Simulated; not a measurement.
Level of theory: DFT PBE, scalar-relativistic, plane waves, PAW.

Plane waves to 420 eV, a k mesh through Γ of 12×12×4 on the computed 8-atom cell and Gaussian smearing (0.10 eV); no spin polarisation.

```
CELL_PARAMETERS angstrom
3.99812 0.00000 0.00000
-1.99906 3.46248 0.00000
0.00000 0.00000 13.68212
ATOMIC_POSITIONS crystal
Sc 0.33333 0.66667 0.59231
Sc 0.66667 0.33333 0.09231
Sc 0.33333 0.66667 0.90769
Sc 0.66667 0.33333 0.40769
Te 0.33333 0.66667 0.25000
Te 0.66667 0.33333 0.75000
Te 0.00000 0.00000 0.00000
Te 0.00000 0.00000 0.50000
```

Is this geometry at equilibrium? Which atom feels the largest force?

It isn't. Atom 2 (Sc) feels (0.00, 0.00, 3.52) eV/Å, 3.519 eV/Å in size, and symmetry-related atoms feel the same size.

Give all forces and the stress.

| atom | Fx | Fy | Fz |
| --- | --- | --- | --- |
| Sc1 | 0.000 | 0.000 | 3.519 |
| Sc2 | 0.000 | 0.000 | 3.519 |
| Sc3 | 0.000 | 0.000 | -3.519 |
| Sc4 | 0.000 | 0.000 | -3.519 |
| Te5 | 0.000 | 0.000 | 0.000 |
| Te6 | 0.000 | 0.000 | 0.000 |
| Te7 | 0.000 | 0.000 | 0.000 |
| Te8 | 0.000 | 0.000 | 0.000 |
Stress (GPa, compression positive):
```
14.16  0.00  0.00
 0.00 14.16  0.00
 0.00  0.00  5.46
```

Run time: the PBE single point behind this (8 atoms in its input) needed 29 s of wall time on one thread (processor not recorded). Launch command: `dft run input.yaml --threads 1 --pin off --max-ram 2560MiB --backend cpu --events-out ev --progress --plain --runs-dir out`. The program was a development build.
